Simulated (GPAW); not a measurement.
Crystal: TaN.

```
CELL_PARAMETERS angstrom
0.00000 2.21132 2.21132
2.21132 0.00000 2.21132
2.21132 2.21132 0.00000
ATOMIC_POSITIONS crystal
Ta 0.50000 0.50000 0.50000
N 0.00000 0.00000 0.00000
```

The cell comes from a database or a generator and needn't be the stable form of this composition.

- Program: GPAW 26.7.0
- Task: relaxation of cell and atoms
- Functional: PBEsol
- Potentials or basis: PAW data sets generated in the run's folder for this functional
- Cutoff: 800 eV
- Basis: pw
- k mesh: 10 × 10 × 10
- Occupations: fermi-dirac, width 0.05 eV
- Spin: no spin polarisation

At the start: pressure -11.1 GPa; volume 10.81 Å³/atom.

**Question.** How do energy, volume and symmetry change on relaxing?

**Answer.** Over 3 steps the energy falls by 11.2 meV/atom and the volume is 10.45 Å³/atom (-3.3 %); space group Fm-3m (No. 225, to 0.05 Å).

Step by step:
```tsv
step	energy change (eV)	largest force (eV/Å)	pressure (GPa)	volume (Å³)
1	0.0000	0.0000	-11.09	21.63
2	-0.0170	0.0000	-5.94	21.28
3	-0.0224	0.0000	0.25	20.90
```

Final structure:
```
Ta N
1.0
     0.00000    2.18644    2.18644
     2.18644    0.00000    2.18644
     2.18644    2.18644    0.00000
Ta N
1 1
Direct
  0.50000 0.50000 0.50000
  0.00000 0.00000 0.00000
```

Caveat: the real-space grid changes only in steps as the cell moves.

Timing: the PBEsol cell relaxation behind this (2 atoms in its input) needed 69 s of wall time on one thread of Arm Neoverse V1. The host was shared with other jobs, which can slow a run.
